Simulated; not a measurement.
# Co: a series of runs

The runs below take Co through single point, with PBE.

All numbers are computed with an electronic-structure code; they aren't measurements. Logs are shortened: lines on timing, memory, paths and dates and some standing lists are left out, and cuts for length are marked.

### 1 The cell of the first run

The cell holds a slab with vacuum, 6 atoms: a = 2.540 Å, b = 2.540 Å, c = 25.367 Å, α = 90.00°, β = 90.00°, γ = 120.00°.

### 2 Single point, PBE (the (1 1 1) slab of Co, cut from the database cell, not relaxed)

Contents of input.yaml:

```yaml
crystal:
  lattice:
    - [2.539503294, 0.0, 0.0]
    - [-1.269751647, 2.1992743656, 0.0]
    - [0.0, 0.0, 25.3674787838]
  atoms:
    - { symbol: Co, position: [0.6666666667, 0.3333333333, 0.2956541351] }
    - { symbol: Co, position: [0.3333333333, 0.6666666667, 0.3773924811] }
    - { symbol: Co, position: [0.0, 0.0, 0.459130827] }
    - { symbol: Co, position: [0.6666666667, 0.3333333333, 0.540869173] }
    - { symbol: Co, position: [0.3333333333, 0.6666666667, 0.6226075189] }
    - { symbol: Co, position: [0.0, 0.0, 0.7043458649] }
hamiltonian:
  xc: pbe
  pseudopotentials: { kind: paw }
kpoints:
  mp_grid: { grid: [12, 12, 1] }
scf:
  occupations: { method: fermi_dirac, width: 0.05 }
output:
  forces: true
  eigenvalues: true
  write_density: true
  write_potential: true
  elf: true
  volumetric_format: npy
efield:
  axis: 3
  dipole_correction: true
  ramp_width: 0.04
```

Potentials or basis: built-in PAW.

Started as:

```bash
$ dft run input.yaml --threads 4 --pin off --max-ram 11264MiB --backend cpu --events-out ev --progress --plain --runs-dir out
```

Output:

```text
Warning: RAYON_NUM_THREADS=4 ignored (pool sized by the plan → 4); use --threads N
Engine: dft, aarch64-unknown-linux-gnu
Pseudopotentials: kind: paw
Pseudopotential: Co, paw, valence charge 17, recommended cutoff 420 eV (normal), Co.paw
Functional definition: PBE
  parameter kappa = 0.804
  parameter beta = 0.06672455060314922
  exchange = pbe_x(kappa = kappa, mu = beta*pi^2/3)
  correlation = pbe_c(beta = beta)
Crystal: 6 atoms, lattice volume = 141.679 Å³
Basis set: ecut = 420 eV, 2827 PW (Γ), exchange–correlation on 36×36×360 points (8 copies of the dense FFT grid, shifted against one another)
Bands: 62, of which v1, the nominal top of the filled ones, is band 51 counted from 1 (50 counted from 0)
Symmetry: 6 space group operations
k-points: 19 of 144 (time reversal used)
Non-local potential: Co, projectors of the file, l = 0: 3, l = 1: 2, l = 2: 3, l = 3: 1
PAW form: soft (Blöchl's): semilocal exchange-correlation on the pseudo side does not see the compensation charge
PAW one-centre angular grid: Co, 590 points (default); XC on 64 Gauss nodes
Initial density: superposition of atomic densities (neutral atoms: chi_scale 0, normalization atom), corrected by the library's trained network
Initial wavefunctions: pseudopotential atomic-orbital guess
Functional: x = pbe(κ = 0.804, μ = 0.2195149727645171), c = pbe(β = 0.06672455060314922)
SCF iter   1: F=—  HF=-30753.459288 eV  |F-HF|=—  |Δ(HF+E_count)|=         —  Δρ=5.37e-2  dr2=1.51e1  ethr=1.77e-3  p=-0.000 e·Å  D=-4.26e-14 V/Å  ΔV_dip=0.00 eV  dr2_dipole=6.05e-6  V_vac-E_F(+/−)=4.87/4.87 eV  ⟨swp⟩=7.1  Hψ=4510  notcnv=0  defer=4
efield: sawtooth ramp at fractional position 0.9800 (placed from the atoms, in the widest stretch of the axis that holds none; the zero of the levels goes with the place), width 0.0400; the density the first Hamiltonian is built on has a dipole p = -0.000 e·Å; the dipole correction subtracts the counter field D = -4.26e-14 V/Å, which shifts the + side's vacuum level by +0.00 eV against the − side's; the planar-averaged density in the ramp window peaks in size at 3.9e-5 e/Å³
preconditioner: auto → LDOS  [metal: Δε(μ)=0.012 eV  Ē_g=4.296 eV  σ=0.050 eV  W_gap=0.06  n_scr=20 (ndim 8)  ℏωp=22.9 eV  f_vac=0.472  D(μ)=17.07/eV (n_scr^D=210)  β→1.0]
SCF iter   2: F=—  HF=-30753.329257 eV  |F-HF|=—  |Δ(HF+E_count)|=   1.30e-1  Δρ=1.75e-2  dr2=5.81e-1  ethr=1.77e-3  p=0.000 e·Å  D=1.08e-5 V/Å  ΔV_dip=-0.00 eV  dr2_dipole=8.14e-6  V_vac-E_F(+/−)=5.09/5.09 eV  ⟨swp⟩=2.5  Hψ=1458  notcnv=0  defer=17
SCF iter   3: F=—  HF=-30753.374569 eV  |F-HF|=—  |Δ(HF+E_count)|=   4.53e-2  Δρ=6.47e-3  dr2=6.51e-2  ethr=5.69e-4  p=0.000 e·Å  D=3.42e-6 V/Å  ΔV_dip=-0.00 eV  dr2_dipole=1.38e-6  V_vac-E_F(+/−)=5.10/5.10 eV  ⟨swp⟩=2.1  Hψ=1255  notcnv=0  defer=17
SCF iter   4: F=—  HF=-30753.390032 eV  |F-HF|=—  |Δ(HF+E_count)|=   1.55e-2  Δρ=3.43e-3  dr2=2.62e-2  ethr=6.38e-5  p=-0.000 e·Å  D=-1.15e-6 V/Å  ΔV_dip=0.00 eV  dr2_dipole=2.46e-10  V_vac-E_F(+/−)=5.11/5.11 eV  ⟨swp⟩=2.6  Hψ=1478  notcnv=0  defer=17
SCF iter   5: F=—  HF=-30753.393178 eV  |F-HF|=—  |Δ(HF+E_count)|=   3.15e-3  Δρ=1.89e-3  dr2=9.78e-3  ethr=2.57e-5  p=0.000 e·Å  D=2.32e-7 V/Å  ΔV_dip=-0.00 eV  dr2_dipole=2.72e-9  V_vac-E_F(+/−)=5.12/5.12 eV  ⟨swp⟩=2.1  Hψ=1221  notcnv=0  defer=17
SCF iter   6: F=—  HF=-30753.393527 eV  |F-HF|=—  |Δ(HF+E_count)|=   3.49e-4  Δρ=8.67e-4  dr2=1.86e-3  ethr=9.59e-6  p=-0.000 e·Å  D=-6.89e-7 V/Å  ΔV_dip=0.00 eV  dr2_dipole=1.82e-8  V_vac-E_F(+/−)=5.12/5.12 eV  ⟨swp⟩=1.9  Hψ=1183  notcnv=0  defer=17
SCF iter   7: F=—  HF=-30753.393935 eV  |F-HF|=—  |Δ(HF+E_count)|=   4.08e-4  Δρ=2.21e-4  dr2=2.31e-4  ethr=1.83e-6  p=-0.000 e·Å  D=-1.41e-7 V/Å  ΔV_dip=0.00 eV  dr2_dipole=1.55e-9  V_vac-E_F(+/−)=5.12/5.12 eV  ⟨swp⟩=1.9  Hψ=1220  notcnv=0  defer=17
SCF iter   8: F=—  HF=-30753.393947 eV  |F-HF|=—  |Δ(HF+E_count)|=   1.23e-5  Δρ=4.59e-5  dr2=9.21e-6  ethr=2.27e-7  p=-0.000 e·Å  D=-6.26e-8 V/Å  ΔV_dip=0.00 eV  dr2_dipole=6.27e-10  V_vac-E_F(+/−)=5.12/5.12 eV  ⟨swp⟩=1.6  Hψ=1262  notcnv=0  defer=17
SCF iter   9: F=—  HF=-30753.393961 eV  |F-HF|=—  |Δ(HF+E_count)|=   1.40e-5  Δρ=1.70e-4  dr2=6.24e-5  ethr=9.03e-9  p=0.000 e·Å  D=6.55e-8 V/Å  ΔV_dip=-0.00 eV  dr2_dipole=4.54e-11  V_vac-E_F(+/−)=5.12/5.12 eV  ⟨swp⟩=2.5  Hψ=2300  notcnv=0  defer=17
SCF iter  10: F=—  HF=-30753.393960 eV  |F-HF|=—  |Δ(HF+E_count)|=   1.12e-6  Δρ=9.51e-5  dr2=3.28e-5  ethr=9.03e-9  p=0.000 e·Å  D=2.35e-8 V/Å  ΔV_dip=-0.00 eV  dr2_dipole=2.03e-11  V_vac-E_F(+/−)=5.12/5.12 eV  ⟨swp⟩=1.1  Hψ=1162  notcnv=0  defer=17
SCF iter  11: F=—  HF=-30753.393961 eV  |F-HF|=—  |Δ(HF+E_count)|=   8.59e-7  Δρ=3.30e-5  dr2=7.55e-7  ethr=9.03e-9  p=-0.000 e·Å  D=-5.06e-8 V/Å  ΔV_dip=0.00 eV  dr2_dipole=4.20e-12  V_vac-E_F(+/−)=5.12/5.12 eV  ⟨swp⟩=1.5  Hψ=1296  notcnv=0  defer=17
SCF iter  12: F=—  HF=-30753.393962 eV  |F-HF|=—  |Δ(HF+E_count)|=   5.24e-7  Δρ=1.65e-5  dr2=4.24e-7  ethr=7.40e-10  p=-0.000 e·Å  D=-2.65e-8 V/Å  ΔV_dip=0.00 eV  dr2_dipole=1.14e-12  V_vac-E_F(+/−)=5.12/5.12 eV  ⟨swp⟩=2.7  Hψ=2205  notcnv=0  defer=17
SCF iter  13: F=-30753.393962 eV  HF=-30753.393962 eV  |F-HF|=1.76e-8  |Δ(HF+E_count)|=   1.15e-7  Δρ=5.85e-6  dr2=5.92e-8  ethr=9.80e-11  p=-0.000 e·Å  D=-1.66e-8 V/Å  ΔV_dip=0.00 eV  dr2_dipole=6.35e-13  V_vac-E_F(+/−)=5.12/5.12 eV  ⟨swp⟩=14.5  Hψ=9089  notcnv=0
SCF 1 converged in 13 iterations: F = -30753.393962 eV  dr2 = 5.92e-8
WARN: The output density's exchange-correlation potential varies sharply where the density is thin. Do not read a vacuum level from v_tot or v_xc, or from such a field of the output density. On a cell that repeats whose density bears no net charge and no dipole along the vacuum's axis use v_es (v_loc + v_h of the components); under efield.dipole_correction with no amplitude use v_es + v_field, which holds any external_charges[].barrier, or the levels of the report's work_function block, which leave it out; under a non-zero efield.amplitude the vacuum is tilted and has no level; on a cell that repeats and bears such a dipole with no correction it is tilted too, and efield.dipole_correction with no amplitude gives each side of its ramp a level where efield: is served; in a cell that repeats whose density bears a net charge (total_charge, or a fill off its count) it is curved and has none; of a slab under crystal.periodic whose density bears no net charge use v_es, which has a level on each side, short of where the two are joined; of another it falls or rises all the way out and has none; of a slab beside external_charges read slab_vacuum_level instead, which it has where they leave it neutral. The grid or the basis barely resolves most such structure, and the values can differ between equally converged runs; as a rule a tighter scf.convergence.dr2_threshold does not remove it. Where the density itself ripples (under the LDA too) a higher basis.ecutwfc lessens it. The files hold the spikes' plane waves up to the density's cutoff. Files: v_tot_of_output_density and the like, and their columns of v_z.tsv (output.write_potential); v_xc_of_output_density and the like, and their columns of v_comp_z.tsv (output.write_potential_components). Measured: with its Gaussian average of σ = 0.25 Å subtracted twice, the exchange-correlation potential is over 0.1 eV at 25 of the grid points where the equally averaged density (valence and model cores) is under 1e-3 e/Å³, and 0.144 eV at the most among them, at an averaged density of 2.7e-8 e/Å³. The input density's (outcome.potential() and, of a run that writes arrays, v_tot and v_xc) is over 0.1 eV, so measured, at 187 points of its own thin density, 0.186 eV at the most. See output.write_potential in the manual, Limitations
SCF converged after 13 iterations
Free energy (F): -30753.393962 eV
Harris-Foulkes:  -30753.393962 eV  (|F-HF|=1.76e-8)
Internal energy: -30753.248719 eV  (E = F + TS)
E sigma→0 (E₀):  -30753.321340 eV
Entropy (-TS):   -0.145243 eV (-24.207 meV/atom)
Fermi energy:    5.836504 eV
Dipole field:    D = 0.000001 V/Å  (p = 0.000001 e·Å, saw-weighted, corrected)
Work function:   Φ+ = 5.1187 eV   Φ− = 5.1187 eV
Levels:          The Fermi level and band energies are counted from a zero that moves with the ramp; work functions are not
--- Per-component energies (eV) ---
  E_band       = -2739.750731
  E_kinetic    = 2709.230975
  E_local      = -206405.331867  (includes V_loc(G=0)·N_el)
  E_nonlocal   = 2724.771920
  E_hartree    = 101190.570102
  E_xc         = -946.849808
  E_vxc        = -1221.281451  (∫ρ·V_xc dr)
  E_paw        = -9088.002740  (= ΣΔE_a)
  E_vpaw       = -2928.336259  (= ΣTr[D̂ρ^β])
  E_aug_tail   = 0.000476  (compensation charges beyond the density's cutoff)
  E_efield     = 0.000000  (sawtooth field / dipole correction)
  E_vefield    = 0.000000  (∫n·V_field dr)
  E_ewald      = 79062.362221
  E_smearing   = -0.145243  (= −TS)
  E_closure    = -0.000000  (closes the sum)
  Σ components = -30753.393962   (vs F -30753.393962, Δ=0.00e0)
--- Forces (eV/Å), atoms counted from 1 ---
  atom   1  Co     0.00000000     0.00000000     1.03657449
  atom   2  Co    -0.00000000    -0.00000000    -0.20613351
  atom   3  Co    -0.00000000     0.00000000    -0.07069574
  atom   4  Co     0.00000000    -0.00000000     0.07069595
  atom   5  Co     0.00000000     0.00000000     0.20613338
  atom   6  Co    -0.00000000    -0.00000000    -1.03657514
  max |Σ_I F_I| component: 5.57e-7 eV/Å
--- Band table (eV; the first three rows and the last of 19) ---
  k-point 0: bands = ["-89.0949", "-89.0915", "-89.0714", "-89.0537", "-88.8124", "-88.8124", "-52.4648", "-52.4082", "-52.3276", "-52.2527", "-52.2512", "-52.2512", "-52.2494", "-52.2494", "-52.2252", "-52.2252", "-52.2082", "-52.2082", "-52.0356", "-52.0356", "-52.0356", "-52.0356", "-51.9769", "-51.9767", "-2.4128", "-1.7507", "-0.7475", "0.3858", "1.2444", "1.5363", "3.9157", "3.9479", "4.1680", "4.1877", "4.1877", "4.2108", "4.2468", "4.2468", "4.3017", "4.3017", "4.3614", "4.3614", "4.5276", "4.5276", "4.5546", "4.5546", "4.6166", "5.3293", "5.3293", "5.3463", "5.3463", "5.4936", "5.4936", "5.7532", "5.7532", "5.7821", "5.9855", "5.9855", "6.0976", "6.0976", "6.1461", "10.6216"]
  k-point 1: bands = ["-89.0926", "-89.0895", "-89.0696", "-89.0523", "-88.8105", "-88.8105", "-52.4600", "-52.4059", "-52.3292", "-52.2686", "-52.2620", "-52.2550", "-52.2530", "-52.2526", "-52.2350", "-52.2286", "-52.2207", "-52.2108", "-52.0488", "-52.0488", "-52.0388", "-52.0388", "-51.9755", "-51.9754", "-2.1810", "-1.5254", "-0.5324", "0.5889", "1.4334", "1.7046", "3.7824", "3.8339", "4.0458", "4.0676", "4.1433", "4.2084", "4.2909", "4.3155", "4.3171", "4.3461", "4.4002", "4.4191", "4.4520", "4.5177", "4.5362", "4.6178", "4.6523", "5.1742", "5.2108", "5.2548", "5.3297", "5.3709", "5.3874", "5.5088", "5.6397", "5.7554", "5.9882", "6.0874", "6.1045", "6.7334", "7.1993", "10.8387"]
  k-point 2: bands = ["-89.0864", "-89.0839", "-89.0646", "-89.0486", "-88.8054", "-88.8054", "-52.4468", "-52.4008", "-52.3386", "-52.3061", "-52.2934", "-52.2761", "-52.2652", "-52.2626", "-52.2520", "-52.2474", "-52.2376", "-52.2181", "-52.0847", "-52.0846", "-52.0477", "-52.0477", "-51.9719", "-51.9718", "-1.5084", "-0.8778", "0.0727", "1.1390", "1.9316", "2.1486", "3.4316", "3.6227", "3.6690", "3.8373", "3.8961", "4.0345", "4.2263", "4.2474", "4.3104", "4.4469", "4.4577", "4.5717", "4.5773", "4.6591", "4.6896", "4.8389", "4.8407", "4.9183", "4.9210", "5.1389", "5.1507", "5.3551", "5.4488", "5.5331", "5.7564", "5.9441", "5.9932", "6.1216", "6.6990", "7.7211", "8.5034", "11.4894"]
  k-point 18: bands = ["-89.0566", "-89.0566", "-89.0361", "-89.0361", "-88.7811", "-88.7811", "-52.4139", "-52.4139", "-52.4012", "-52.3971", "-52.3971", "-52.3770", "-52.3622", "-52.3622", "-52.3187", "-52.3044", "-52.2889", "-52.2889", "-52.1741", "-52.1741", "-52.1676", "-52.1675", "-51.9557", "-51.9557", "2.8468", "2.8468", "2.8664", "2.9293", "2.9293", "2.9536", "2.9719", "3.0170", "3.0170", "3.3169", "3.3169", "3.8115", "3.8115", "3.8650", "3.9660", "4.3306", "4.3306", "4.4145", "4.4187", "5.1373", "5.1373", "5.1691", "5.3229", "5.3229", "5.8354", "5.8354", "5.9186", "5.9966", "5.9966", "6.0306", "11.0239", "11.0395", "11.0395", "11.3088", "11.3088", "11.9617", "12.0196", "13.0426"]
```

It took 8.1 s on 4 threads of Arm Neoverse V1, shared host; peak memory 0.53 GiB.

What came out:

```yaml
Free_energy: -30753.3940 eV
Largest_force: 1.037 eV/Å
Band_gap_on_the_k_mesh: none (metal or under the smearing width)
Work_function_of_the_upper_face: 5.12 eV
Work_function_of_the_lower_face: 5.12 eV
Dipole_across_the_slab: 0.000 e·Å
```

Forces in eV/Å, atoms in the order of the input:
```
Co   0.000  0.000  1.037
Co   0.000  0.000 -0.206
Co   0.000  0.000 -0.071
Co   0.000  0.000  0.071
Co   0.000  0.000  0.206
Co   0.000  0.000 -1.037
```

Levels at points of the mesh, in eV from the Fermi level:
```tsv
k point	band 47	band 48	band 49	band 50	band 51	band 52	band 53	band 54
(0.00, 0.00, 0.00)	-1.22	-0.51	-0.51	-0.49	-0.49	-0.34	-0.34	-0.08
(0.00, -0.50, 0.00)	0.22	0.23	0.29	0.31	0.36	0.43	0.52	0.53
```

Caveat: the cell was measured hot, at 1300 K; the run has no spin polarisation. Spin polarisation is off, so any magnetic state and its effect on volume and gap are missing.

(Part 1 of 2 ends here.)
